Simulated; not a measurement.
Band structure of Si

```xyz
4
Lattice="3.8313 0.0000 0.0000 -1.9157 3.3180 0.0000 0.0000 0.0000 6.3326" Properties=species:S:1:pos:R:3 pbc="T T T"
Si    0.0000    2.2120    0.3990
Si    1.9157    1.1060    3.5653
Si    0.0000    2.2120    2.7673
Si    1.9157    1.1060    5.9336
```

Atoms are numbered in the order listed.

Structure from Materials Project entry mp-165 (possibly hypothetical), not relaxed further.

Level of theory: DFT, r2SCAN, all-electron LAPW, scalar-relativistic.

Sampling and basis: a Γ-centred 7×7×4 k mesh, Fermi–Dirac smearing of 0.03 eV, basis error target 1 meV/atom, no spin polarisation.

Points in fractions of the reciprocal vectors of this cell: Γ (0, 0, 0), M (0.5, 0, 0), K (0.333, 0.333, 0), A (0, 0, 0.5), L (0.5, 0, 0.5), H (0.333, 0.333, 0.5). The path joins them by straight lines in the order Γ–M–K–Γ–A–L–H–A–L; legs that retrace an earlier one aren't tabulated. Energies are in eV from the top of the valence band.

(1) Metal or insulator at this level of theory?

(2) Tabulate bands 20 to 27, counted from the lowest band of the run, along the path.

## Answers

(1) An insulator or semiconductor: gap 0.60 eV, indirect from Γ to M (0.5, 0, 0).

(2) 
| k (1/Å) | point | band 20 | band 21 | band 22 | band 23 | band 24 | band 25 | band 26 | band 27 |
| --- | --- | --- | --- | --- | --- | --- | --- | --- | --- |
| 0.00 | Γ | -1.61 | -1.61 | -0.37 | 0.00 | 0.00 | 1.36 | 2.16 | 2.16 |
| 0.24 |  | -2.91 | -1.98 | -1.23 | -0.65 | -0.33 | 1.68 | 2.70 | 2.75 |
| 0.47 |  | -4.61 | -3.27 | -2.61 | -1.46 | -0.93 | 1.24 | 3.25 | 3.38 |
| 0.71 |  | -5.15 | -5.12 | -3.07 | -2.50 | -1.37 | 0.79 | 2.82 | 3.38 |
| 0.95 | M | -6.23 | -4.88 | -3.23 | -3.11 | -1.53 | 0.60 | 2.64 | 3.24 |
| 1.08 |  | -6.23 | -4.86 | -3.59 | -3.13 | -1.92 | 1.19 | 2.42 | 3.21 |
| 1.22 |  | -6.26 | -4.92 | -4.09 | -3.21 | -2.67 | 1.66 | 2.54 | 4.53 |
| 1.36 |  | -6.44 | -5.25 | -4.07 | -3.40 | -3.28 | 1.15 | 4.21 | 5.36 |
| 1.49 | K | -6.86 | -5.42 | -3.75 | -3.75 | -3.50 | 0.98 | 5.74 | 5.81 |
| 1.77 |  | -5.50 | -4.83 | -4.61 | -2.90 | -2.75 | 1.52 | 4.10 | 4.60 |
| 2.04 |  | -4.71 | -3.66 | -3.54 | -1.69 | -1.60 | 2.39 | 2.87 | 3.53 |
| 2.31 |  | -3.15 | -2.19 | -1.49 | -0.72 | -0.50 | 2.08 | 2.25 | 2.81 |
| 2.59 | Γ | -1.61 | -1.61 | -0.37 | 0.00 | 0.00 | 1.36 | 2.16 | 2.16 |
| 2.71 |  | -1.57 | -1.57 | -0.90 | -0.10 | -0.10 | 1.41 | 2.25 | 2.25 |
| 2.83 |  | -2.00 | -1.45 | -1.45 | -0.36 | -0.36 | 1.56 | 2.49 | 2.49 |
| 2.96 |  | -3.21 | -1.25 | -1.25 | -0.68 | -0.68 | 1.81 | 2.50 | 2.81 |
| 3.08 | A | -4.40 | -0.99 | -0.99 | -0.99 | -0.99 | 2.14 | 2.14 | 3.19 |
| 3.32 |  | -4.41 | -2.11 | -2.11 | -1.33 | -1.33 | 2.45 | 2.45 | 3.64 |
| 3.56 |  | -5.11 | -3.04 | -3.04 | -1.95 | -1.95 | 1.75 | 1.75 | 3.86 |
| 3.79 |  | -6.66 | -2.81 | -2.81 | -2.40 | -2.40 | 1.26 | 1.26 | 2.54 |
| 4.03 | L | -7.58 | -2.58 | -2.58 | -2.56 | -2.56 | 1.14 | 1.14 | 1.89 |
| 4.17 |  | -7.57 | -3.12 | -3.12 | -2.38 | -2.38 | 1.46 | 1.46 | 2.17 |
| 4.30 |  | -7.57 | -3.88 | -3.88 | -2.27 | -2.27 | 1.70 | 1.70 | 3.30 |
| 4.44 |  | -7.65 | -4.48 | -4.48 | -2.17 | -2.17 | 1.81 | 1.81 | 4.06 |
| 4.58 | H | -7.74 | -4.69 | -4.69 | -2.12 | -2.12 | 1.83 | 1.83 | 3.89 |
| 4.85 |  | -6.98 | -4.08 | -4.08 | -2.39 | -2.39 | 2.08 | 2.08 | 4.38 |
| 5.12 |  | -5.43 | -2.93 | -2.93 | -2.76 | -2.76 | 2.80 | 2.80 | 3.69 |
| 5.40 |  | -4.43 | -2.30 | -2.30 | -1.52 | -1.52 | 2.90 | 2.90 | 3.02 |
| 5.67 | A | -4.40 | -0.99 | -0.99 | -0.99 | -0.99 | 2.14 | 2.14 | 3.19 |

The run behind this (4 atoms in its input) took 32 s of wall time on one thread (processor not recorded). Command: `dft run input.yaml --threads 1 --pin off --max-ram 3072MiB --backend cpu --events-out ev --progress --plain --runs-dir out`. The program was a development build.
